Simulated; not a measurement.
# SrIr$_{2}$ in the program, relaxation

Run with:

```bash
dft run input.yaml --threads 1 --pin off --max-ram 2560MiB --backend cpu --events-out ev --progress --plain --runs-dir out
```

The input file (plane waves):

```yaml
crystal:
  lattice:
    - [0.0, 3.90912556, 3.90912556]
    - [3.90912556, 0.0, 3.90912556]
    - [3.90912556, 3.90912556, 0.0]
  atoms:
    - { symbol: Sr, position: [0.0, 0.0, 0.0] }
    - { symbol: Sr, position: [0.25, 0.25, 0.25] }
    - { symbol: Ir, position: [0.625, 0.625, 0.625] }
    - { symbol: Ir, position: [0.125, 0.625, 0.625] }
    - { symbol: Ir, position: [0.625, 0.625, 0.125] }
    - { symbol: Ir, position: [0.625, 0.125, 0.625] }
  symmetry: { tolerance: 0.0003 }
kpoints:
  mp_grid: { grid: [4, 4, 4], shift: [0, 0, 0] }
magnetization:
  spin_polarized: false
scf:
  occupations: { method: fermi_dirac, width: 2.0 }
  max_iter: 75
hamiltonian:
  pseudopotentials: { kind: paw }
  xc: r2scan
basis:
  ecutwfc: 500
output:
  forces: true
  stress: true
  eigenvalues: true
relax:
  max_steps: 40
  cell: {}
```

Origin of the cell: a database entry, scaled a little.

Output (shortened):

```
The last accepted step is kept in <dir> (removed where the run ends without a failure and the disk answers)
band count auto-derived: 114 (N_el = 88.0; filled up to band 44; 53 by the electrons, moments and atoms)
Pseudopotentials: kind: paw
Pseudopotential: Sr, paw, valence charge 10, recommended cutoff 500 eV (meta_gga), Sr.paw
Pseudopotential: Ir, paw, valence charge 17, recommended cutoff 500 eV (meta_gga), Ir.paw
Functional definition: r2SCAN
  exchange = r2scan_x(k0 = k0, k1 = k1, a1 = a1)
  correlation = r2scan_c
Crystal: 6 atoms, lattice volume = 119.473 Å³
Basis set: ecut = 500 eV, 3071 PW (Γ), exchange–correlation on 180×180×180 points (64 copies of the dense FFT grid, shifted against one another)
Bands: 114, of which v1, the nominal top of the filled ones, is band 44 counted from 1 (43 counted from 0)
[… 9 lines left out …]
Initial density: superposition of atomic densities (neutral atoms: chi_scale 0, normalization atom), corrected by the library's trained network
Functional: x = r2scan, c = r2scan; τ floored in thin density (d = 2e-4 eV/Å³)
SCF iter   1: F=—  HF=-54937.429322 eV  Δρ=2.87e-2  dr2=1.99e0  dr2_τ=1.46e-1
SCF iter   2: F=—  HF=-54937.340148 eV  Δρ=1.62e-2  dr2=5.80e-1  dr2_τ=3.08e-2
SCF iter   3: F=—  HF=-54937.231233 eV  Δρ=4.73e-3  dr2=8.46e-2  dr2_τ=1.02e-2
SCF iter   4: F=—  HF=-54937.219562 eV  Δρ=1.64e-3  dr2=3.77e-3  dr2_τ=2.75e-4
SCF iter   5: F=—  HF=-54937.220732 eV  Δρ=3.63e-4  dr2=1.11e-4  dr2_τ=1.03e-5
SCF iter   6: F=—  HF=-54937.220829 eV  Δρ=7.85e-5  dr2=6.96e-6  dr2_τ=1.09e-6
SCF iter   7: F=—  HF=-54937.221024 eV  Δρ=2.06e-5  dr2=3.97e-7  dr2_τ=2.00e-8
SCF iter   8: F=-54937.221025 eV  HF=-54937.221025 eV  Δρ=3.59e-6  dr2=1.17e-8  dr2_τ=1.90e-9
relax step   1: F+E_penalty+E_count = -54937.221025 eV  Δ(F+E_penalty+E_count) = +0.000e0 eV  max|allowed force component| = 4.240e-18 eV/Å  Δτ_max = 0.0000 Å  P = +26.314 GPa  Ω = 119.473 Å³ […]
relax step   2: F+E_penalty+E_count = -54939.218750 eV  Δ(F+E_penalty+E_count) = -1.998e0 eV  max|allowed force component| = 2.853e-17 eV/Å  Δτ_max = 0.0000 Å  P = +10.768 GPa  Ω = 137.811 Å³ […]
relax step   3: F+E_penalty+E_count = -54939.941964 eV  Δ(F+E_penalty+E_count) = -7.232e-1 eV  max|allowed force component| = 2.159e-17 eV/Å  Δτ_max = 0.0000 Å  P = +4.290 GPa  Ω = 154.146 Å³ […]
[… 3 lines left out …]
relax step   7: F+E_penalty+E_count = -54940.254802 eV  Δ(F+E_penalty+E_count) = -2.983e-2 eV  max|allowed force component| = 2.602e-17 eV/Å  Δτ_max = 0.0000 Å  P = +0.065 GPa  Ω = 180.926 Å³  stress off target by 6.51e-2 GPa […]
relax step   8: F+E_penalty+E_count = -54940.254752 eV  Δ(F+E_penalty+E_count) = +4.984e-5 eV  max|allowed force component| = 1.426e-17 eV/Å  Δτ_max = 0.0000 Å  P = +0.007 GPa  Ω = 181.676 Å³ […]
relax step   9: F+E_penalty+E_count = -54940.255005 eV  Δ(F+E_penalty+E_count) = -2.526e-4 eV  max|allowed force component| = 2.159e-17 eV/Å  Δτ_max = 0.0000 Å  P = +0.007 GPa  Ω = 181.676 Å³  stress off target by 7.18e-3 GPa […]
SCF 9 converged in 5 iterations: F = -54940.255005 eV  dr2 = 4.93e-11
basis re-selected at this cell: Δ(F+E_penalty+E_count) = -2.526e-4 eV, ΔP = +0.001 GPa vs the last step (what re-selecting the basis moved, of the pressure what is left beyond the Pulay corre […]
SCF converged after 5 iterations
Free energy (F): -54940.255005 eV
Harris-Foulkes:  -54940.255005 eV  (|F-HF|=7.28e-11)
Internal energy: -54870.584039 eV  (E = F + TS)
E sigma→0 (E₀):  -54905.419522 eV
Entropy (-TS):   -69.670966 eV (-11611.828 meV/atom)
[… 22 lines left out …]
  atom   4  Ir     0.000000     0.000000    -0.000000
  atom   5  Ir     0.000000    -0.000000     0.000000
  atom   6  Ir     0.000000    -0.000000    -0.000000
  max |Σ_I F_I| component: 2.31e-18 eV/Å
--- Stress (GPa, compression-positive) ---
        0.007180       0.000000       0.000000
        0.000000       0.007180      -0.000000
        0.000000       0.000000       0.007180
  P = ⅓ Tr σ = 0.0072 GPa (0.072 kbar)
--- Relaxed structure (7 steps of the walk, 7 accepted, 2 SCFs on fresh bases) ---
  F+E_penalty+E_count = -54940.255005 eV   max|allowed force component| = 2.159e-17 eV/Å   (the final SCF, on the basis selected at the relaxed cell)
```

What went wrong?

It holds a smearing of electronvolts: `scf.occupations` typed as { method: fermi_dirac, width: 2.0 }. The run converged. Its numbers aren't properties of the system.

Time: 86 s on 1 thread of Intel(R) Xeon(R) 6975P-C (Granite Rapids), on a shared host, peak memory 1 GiB, from the program's own first density.
